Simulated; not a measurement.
# Co$_{2}$N: relax at fixed volume, PBE, starting moments under 0.1 μB (computed with an electronic-structure code, plane waves, PAW)

Run with:

```bash
dft run input.yaml --threads 4 --pin off --max-ram 8192MiB --backend cpu --events-out ev --progress --plain --runs-dir out
```

The input:

```yaml
crystal:
  lattice:
    - [4.3442990766, 0.0, 0.0]
    - [0.0, 4.6055990211, 0.0]
    - [0.0, 0.0, 2.8534993935]
  atoms:
    - { symbol: Co, position: [0.739, 0.675, 0.0], spin: 0.07 }
    - { symbol: Co, position: [0.239, 0.825, 0.5], spin: 0.07 }
    - { symbol: Co, position: [0.261, 0.325, 0.0], spin: 0.07 }
    - { symbol: Co, position: [0.761, 0.175, 0.5], spin: 0.07 }
    - { symbol: "N", position: [0.0, 0.0, 0.0] }
    - { symbol: "N", position: [0.5, 0.5, 0.5] }
basis:
  ecutwfc: 420
  ecutrho_ratio: 4
kpoints:
  mp_grid: { grid: [6, 6, 8] }
hamiltonian:
  xc: pbe
scf:
  occupations: { method: gaussian, width: 0.05 }
  lower_state_search: "off"
output:
  forces: true
  stress: true
  eigenvalues: true
  populations: true
magnetization:
  spin_polarized: true
relax:
  f_tol: 0.015
  max_steps: 40
  cell: { stress_tol: 0.15, fix: [volume] }
checkpoint:
  read: start.run
  write: ck
  compress: false
  write_wavefunctions: false
  write_every: 100000
```

start.run holds the converged state of an earlier run of the same cell (PBE, ferromagnetic start, 6×6×8 mesh).

Task: What does this run give?

Result: gap on the mesh zero (metallic on this mesh); pressure -8.2 GPa; largest spin moment of an atom 0.09 μB, counted in the atom's sphere (Löwdin populations divide the density otherwise); final cell a = 4.381 Å, b = 4.558 Å, c = 2.859 Å, α = 90.00°, β = 90.00°, γ = 90.00°.

Output (shortened):

```
Engine: dft, x86_64-unknown-linux-gnu
scf.n_extra_bands: the run solves 54 bands and not the automatic 47, as the state that it takes up was solved on those
Crystal: 6 atoms, lattice volume = 57.093 Å³
Basis set: ecut = 420 eV, 1121 PW (Γ), exchange–correlation on 60×64×40 points (8 copies of the dense FFT grid, shifted against one another)
Symmetry: 8 space group operations
Space group: Pnnm (ITA 58), of the structure as read, at distance tolerance 3.9e-5 Å
Magnetic group: BNS 58.393 (UNI 491), of the structure as read, at distance tolerance 3.9e-5 Å
k-points: 80 of 288
[…]
--- Stress (GPa, compression-positive) ---
       -8.192570       0.000000       0.000000
        0.000000      -8.266121      -0.000000
        0.000000      -0.000000      -8.251584
  P = ⅓ Tr σ = -8.2368 GPa (-82.368 kbar)
--- Relaxed structure (5 steps of the walk, 5 accepted, 2 SCFs on fresh bases) ---
  F+E_penalty+E_count = -21272.03929733 eV   max|allowed force component| = 1.302e-3 eV/Å   (the final SCF, on the basis selected at the relaxed cell)
  cell:  # Å, volume = 57.0931 Å³
    - [4.380984194160973, 0.0, 0.0]
    - [0.0, 4.558213528496292, 0.0]
    - [0.0, 0.0, 2.8590205211200677]
  atoms:
    - { symbol: Co, position: [0.7182375457840614, 0.6837831966312556, 0.0] }
    - { symbol: Co, position: [0.2182375457840613, 0.8162168033687442, 0.5] }
    - { symbol: Co, position: [0.28176245421593865, 0.31621680336874414, 0.0] }
    - { symbol: Co, position: [0.7817624542159387, 0.18378319663125578, 0.5] }
    - { symbol: N, position: [2.32931022890142e-19, -3.1387945195065455e-19, 0.0] }
    - { symbol: N, position: [0.49999999999999994, 0.5, 0.5] }
--- Löwdin populations: 6 sites ---
  site symbol       q [e]    m [muB]
     0     Co     16.4728     0.0943
     1     Co     16.4728     0.0943
     2     Co     16.4728     0.0943
     3     Co     16.4728     0.0943
     4      N      5.7089     0.0016
     5      N      5.7089     0.0016
  spilling = 0.008859 (of n_electrons = 78.000000)
```

Time: 34 s on 4 threads of Intel(R) Xeon(R) 6975P-C (Granite Rapids), on a shared host, peak memory 0.72 GiB, from a saved state.

Caveats: the run has a pressure over 8 GPa or diagonal stresses over 5 GPa apart; the run went on from an earlier run's state, and no lower one was sought.
